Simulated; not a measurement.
## Straining TaRu

Level of theory: DFT PBEsol, scalar-relativistic, plane waves, PAW. Run with 420 eV cutoff, 18×18×16 k-mesh, Gaussian smearing of 0.10 eV, no spin polarisation.

Starting point, cell and atoms relaxed:

```
CELL_PARAMETERS angstrom
3.02346 0.00000 0.00000
0.00000 3.02346 0.00000
0.00000 0.00000 3.38723
ATOMIC_POSITIONS crystal
Ta 0.50000 0.50000 0.50000
Ru 0.00000 0.00000 0.00000
```

Deformation: shear that moves c along a by the strain times its height over the a-b plane, the cell held and the atoms relaxed, all within the symmetry that the strain leaves. Energies are extrapolated to zero smearing. On this cell's mesh the reference holds a stress of up to 0.32 GPa.

Spin–orbit coupling is left out, which can shift energies with elements as heavy as these.

Give the structure at +3.0 %.

```
CELL_PARAMETERS angstrom
3.02346 0.00000 0.00000
0.00000 3.02346 0.00000
0.10162 0.00000 3.38723
ATOMIC_POSITIONS crystal
Ta 0.50000 0.50000 0.50000
Ru 0.00000 0.00000 0.00000
```
Space group P2/m (10), 3.1 meV/atom over the relaxed crystal.

Time and hardware: 6 of the runs behind this (PBEsol single point; inputs of 2 atoms) took 31 to 42 s of wall time each (median 39 s), on one thread of Arm Neoverse N1 or Intel Xeon Platinum 8375C (Ice Lake). The hosts were shared with other jobs. The program was a development build.
